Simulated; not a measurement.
In2Au:

```
Au In
1.0
     0.00000    3.25100    3.25100
     3.25100    0.00000    3.25100
     3.25100    3.25100    0.00000
Au In
1 2
Direct
  0.00000 0.00000 0.00000
  0.75000 0.75000 0.75000
  0.25000 0.25000 0.25000
```

```yaml
Program: an electronic-structure code
Task: single point
Functional: PBEsol
Potentials_or_basis: all-electron LAPW, scalar-relativistic
Cutoff: 259 eV (chosen from the basis error)
Basis_error_allowed: 0.001 eV/atom
k_mesh: 7 × 7 × 7
Occupations: fermi-dirac, width 0.05 eV
Spin: no spin polarisation
```

On this cell: pressure 1.5 GPa; largest force zero by symmetry; band gap on the k mesh none (metal or under the smearing width).

The same run follows on a disturbed copy (atoms moved at random, drawn with an rms of 0.05 Å):

```
Au In
1.0
     0.00000    3.25100    3.25100
     3.25100    0.00000    3.25100
     3.25100    3.25100    0.00000
Au In
1 2
Direct
  0.00389 0.00091 0.00523
  0.74586 0.76692 0.74281
  0.24729 0.24960 0.23844
```

Question: What does the disturbed cell give?

Answer: The energy (extrapolated to zero smearing) moves by +10.1 meV/atom; pressure 1.8 GPa; largest force 0.506 eV/Å; band gap on the k mesh none (metal or under the smearing width).

Forces on the atoms (eV/Å):
```
Au  -0.197 -0.462 -0.068
In  -0.117  0.183 -0.147
In   0.313  0.278  0.214
```

Stress tensor (GPa, compression positive):
```
1.90 0.75 0.16
0.75 1.67 0.88
0.16 0.88 1.88
```

Of two timed runs behind this (PBEsol single point; inputs of 3 atoms), the shorter took 11 s of wall time and the longer 2.8 min, on 2 threads of Arm Neoverse V2. Launch command: `dft run input.yaml --threads 2 --pin off --max-ram 8192MiB --backend cpu --events-out ev --progress --plain --runs-dir out`. The hosts were shared with other jobs. The program was a development build.
